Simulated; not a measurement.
Input and command of a calculation (plane waves; scalar-relativistic PAW potentials unless the input names others):

```yaml
crystal:
  lattice:
    - [-1.4988479147, 1.4988479147, 2.2653713856]
    - [1.4988479147, -1.4988479147, 2.2653713856]
    - [1.4988479147, 1.4988479147, -2.2653713856]
  atoms:
    - { symbol: Co, position: [0.0, 0.0, 0.0], spin: 2.84 }
    - { symbol: O, position: [0.5, 0.5, 0.0], spin: 0.26 }
basis:
  ecutwfc: 420
kpoints:
  mp_grid: { grid: [18, 18, 18] }
hamiltonian:
  xc: pbe
  hubbard: { sites: [{ species: Co, l: d, u_eff: 20.0 }] }
scf:
  occupations: { method: gaussian, width: 0.03 }
  max_iter: 60
output:
  forces: true
  eigenvalues: true
  stress: true
magnetization:
  spin_polarized: true
```

```bash
dft run input.yaml --threads 1 --pin off --max-ram 2560MiB --backend cpu --events-out ev --progress --plain --runs-dir out
```

Abridged log:
```
Basis set: ecut = 420 eV, 379 PW (Γ), exchange–correlation on 48×48×48 points (8 copies of the dense FFT grid, shifted against one another)
Bands: 18, of which v1, the nominal top of the filled ones, is band 12 counted from 1 (11 counted from 0)
Symmetry: 16 space group operations
k-points: 480 of 5832
SCF iter   1: F=—  HF=-5680.208174 eV  |F-HF|=—  |Δ(HF+E_count)|=         —  Δρ=1.41e-1 (↑9.09e-2 ↓1.41e-1) dr2=7.87e0  dr2_m=2.71e-1  M=3.000 μB ∫|m|=3.000 μB  β_m=0.30  ethr=3.10e-3  ⟨swp⟩=5.0  Hψ=75744  notcnv=0
spin=Collinear: Kerker preconditioning applied to the charge; magnetization (m = ρ↑ − ρ↓) channel mixes plain (no charge-response kernel on spin).
SCF iter   2: F=—  HF=-5680.178323 eV  |F-HF|=—  |Δ(HF+E_count)|=   2.99e-2  Δρ=7.72e-2 (↑4.17e-2 ↓7.72e-2) dr2=5.63e-1  dr2_m=3.78e-1  M=3.000 μB ∫|m|=3.003 μB  β_m=0.30  ethr=3.10e-3  ⟨swp⟩=3.0  Hψ=42913  notcnv=0  defer=1356
SCF iter   3: F=—  HF=-5683.551680 eV  |F-HF|=—  |Δ(HF+E_count)|=    3.37e0  Δρ=8.91e-2 (↑2.76e-2 ↓8.91e-2) dr2=4.34e-1  dr2_m=4.62e-1  M=3.000 μB ∫|m|=3.002 μB  β_m=0.30  ethr=2.45e-3  ⟨swp⟩=2.0  Hψ=22692  notcnv=0  defer=1376
SCF iter   4: F=—  HF=-5686.470549 eV  |F-HF|=—  |Δ(HF+E_count)|=    2.92e0  Δρ=4.54e-2 (↑4.11e-2 ↓4.54e-2) dr2=3.70e-2  dr2_m=3.26e-1  M=3.000 μB ∫|m|=3.001 μB  β_m=0.30  ethr=1.89e-3  ⟨swp⟩=2.0  Hψ=32215  notcnv=0  defer=1523
SCF iter   5: F=—  HF=-5688.099264 eV  |F-HF|=—  |Δ(HF+E_count)|=    1.63e0  Δρ=3.70e-2 (↑2.94e-2 ↓3.70e-2) dr2=2.20e-2  dr2_m=2.00e-1  M=3.000 μB ∫|m|=3.001 μB  β_m=0.30  ethr=1.61e-4  ⟨swp⟩=2.2  Hψ=29164  notcnv=0  defer=1445
SCF iter   6: F=—  HF=-5688.977327 eV  |F-HF|=—  |Δ(HF+E_count)|=   8.78e-1  Δρ=2.98e-2 (↑2.01e-2 ↓2.98e-2) dr2=2.15e-2  dr2_m=1.15e-1  M=3.000 μB ∫|m|=3.001 μB  β_m=0.30  ethr=9.57e-5  ⟨swp⟩=2.1  Hψ=25606  notcnv=0  defer=1382
SCF iter   7: F=—  HF=-5689.433248 eV  |F-HF|=—  |Δ(HF+E_count)|=   4.56e-1  Δρ=1.94e-2 (↑1.94e-2 ↓1.91e-2) dr2=1.08e-3  dr2_m=6.81e-2  M=3.000 μB ∫|m|=3.001 μB  β_m=0.30  ethr=9.37e-5  ⟨swp⟩=3.0  Hψ=34548  notcnv=0  defer=1342
SCF iter   8: F=—  HF=-5689.672775 eV  |F-HF|=—  |Δ(HF+E_count)|=   2.40e-1  Δρ=1.49e-2 (↑1.39e-2 ↓1.49e-2) dr2=9.75e-4  dr2_m=3.83e-2  M=3.000 μB ∫|m|=3.001 μB  β_m=0.30  ethr=4.71e-6  ⟨swp⟩=2.1  Hψ=36674  notcnv=0  defer=1315
   ...
SCF iter  11: F=—  HF=-5689.931109 eV  |F-HF|=—  |Δ(HF+E_count)|=   6.96e-2  Δρ=1.53e-3 (↑1.53e-3 ↓7.27e-4) dr2=1.16e-4  dr2_m=2.07e-4  M=3.000 μB ∫|m|=3.003 μB  β_m=0.68  ethr=1.71e-7  ⟨swp⟩=3.5  Hψ=39550  notcnv=0  defer=1299
SCF iter  12: F=—  HF=-5689.931196 eV  |F-HF|=—  |Δ(HF+E_count)|=   8.70e-5  Δρ=6.37e-4 (↑5.12e-4 ↓6.37e-4) dr2=3.36e-5  dr2_m=5.53e-5  M=3.000 μB ∫|m|=3.003 μB  β_m=0.84  ethr=1.71e-7  ⟨swp⟩=2.0  Hψ=30373  notcnv=0  defer=1297
SCF iter  13: F=—  HF=-5689.931223 eV  |F-HF|=—  |Δ(HF+E_count)|=   2.72e-5  Δρ=3.11e-4 (↑2.35e-4 ↓3.11e-4) dr2=6.70e-6  dr2_m=1.05e-5  M=3.000 μB ∫|m|=3.003 μB  β_m=0.79  ethr=1.46e-7  ⟨swp⟩=2.2  Hψ=25874  notcnv=0  defer=1297
SCF iter  14: F=—  HF=-5689.931227 eV  |F-HF|=—  |Δ(HF+E_count)|=   3.83e-6  Δρ=8.26e-5 (↑8.26e-5 ↓5.54e-5) dr2=4.87e-7  dr2_m=7.53e-7  M=3.000 μB ∫|m|=3.003 μB  β_m=0.82  ethr=2.91e-8  ⟨swp⟩=2.0  Hψ=24890  notcnv=0  defer=1297
SCF iter  15: F=-5689.931227 eV  HF=-5689.931227 eV  |F-HF|=2.01e-8  |Δ(HF+E_count)|=   5.81e-7  Δρ=1.29e-5 (↑1.29e-5 ↓8.90e-6) dr2=3.73e-8  dr2_m=8.18e-9  M=3.000 μB ∫|m|=3.003 μB  β_m=0.91  ethr=4.35e-10  ⟨swp⟩=7.8  Hψ=77632  notcnv=0
SCF iter  16: F=-5689.931227 eV  HF=-5689.931227 eV  |F-HF|=1.58e-9  |Δ(HF+E_count)|=   2.34e-8  Δρ=1.89e-6 (↑1.89e-6 ↓1.87e-6) dr2=2.64e-9  dr2_m=1.22e-11  M=3.000 μB ∫|m|=3.003 μB  ethr=1.62e-10  ⟨swp⟩=1.9  Hψ=48628  notcnv=0
SCF 1 converged in 16 iterations: F = -5689.931227 eV  dr2 = 2.64e-9
Symmetry: 4 space group operations
k-points: 1550 of 5832
Initial density: read from a saved state, or passed on in memory by an earlier SCF of this step, an earlier step, the calling program or the single point that the run made first
Starting moments: Σ|m| = 3.1 μB on 2 of 2 sites; this step starts from the density that it was given
Initial wavefunctions: those read from a saved state, or passed on in memory by an earlier step or the calling program
SCF iter   1: F=—  HF=-5689.931227 eV  |F-HF|=—  |Δ(HF+E_count)|=         —  Δρ=1.89e-6 (↑1.89e-6 ↓1.87e-6) dr2=2.64e-9  dr2_m=1.22e-11  M=3.000 μB ∫|m|=3.003 μB  ethr=1.15e-11  ⟨swp⟩=1.0  Hψ=333376  notcnv=0
SCF iter   2: F=-5689.931227 eV  HF=-5689.931227 eV  |F-HF|=4.32e-10  |Δ(HF+E_count)|=   2.13e-9  Δρ=1.29e-6 (↑1.29e-6 ↓8.88e-7) dr2=4.45e-10  dr2_m=1.09e-11  M=3.000 μB ∫|m|=3.003 μB  ethr=1.15e-11  ⟨swp⟩=1.0  Hψ=247589  notcnv=0
SCF 2 converged in 2 iterations: F = -5689.931227 eV  dr2 = 4.45e-10
SCF converged after 16 iterations
an eigenvalue changed by more than its tolerance at an iteration that met the thresholds in force, so the SCF went on 1 time: the last check found none over its tolerance
Magnetization: 3.0000 μB (13.0000 up, 10.0000 down)
Absolute magnetization: 3.0034 μB (∫|ρ↑−ρ↓|, with the PAW one-centre terms)
Spin contamination: 0.0035 ħ² per cell (⟨S²⟩ above its minimum at these occupations)
Per-site moments (μB) at R_I (Å): [(2.75249230, 0.87437255), (0.01545817, 0.87437255)]
Free energy (F): -5689.931227 eV
Harris-Foulkes:  -5689.931227 eV  (|F-HF|=1.58e-9)
Internal energy: -5689.931227 eV  (E = F + TS)
E sigma→0 (E₀):  -5689.931227 eV
Fermi energy:    12.822094 eV
--- Forces (eV/Å), atoms counted from 1 ---
  atom   1  Co     0.00000000     0.00000000     0.00000000
  atom   2  O      0.00000000     0.00000000     0.00000000
--- Stress (GPa, compression-positive) ---
       17.668326       0.000000       0.000000
        0.000000      17.668326       0.000000
        0.000000       0.000000       9.128243
  P = ⅓ Tr σ = 14.8216 GPa (148.216 kbar)
Occupation matrices written to <dir>
```

**Question.** Find the fault.

**Answer.** The fault is an enormous or negative U (hamiltonian.hubbard: {"sites": [{"species": "Co", "l": "d", "u_eff": 3.32}]} → {"sites": [{"species": "Co", "l": "d", "u_eff": 20.0}]}, the first being the value of the sound run). Setting it back cures it. The run converged all the same, with an energy at zero smearing 671 meV/atom above the reference's (the Hamiltonian itself differs), pressure 14.82 GPa, largest force 0.000 eV/Å, gap on the mesh 1.85 eV, so convergence alone doesn't show that an input is right. A reference run from the same start on usual settings converged with pressure 0.01 GPa, largest force 0.000 eV/Å, gap on the mesh 0.14 eV.

It took 53 s on 1 thread of Intel(R) Xeon(R) 6975P-C (Granite Rapids) (shared host), peak memory 1.2 GiB.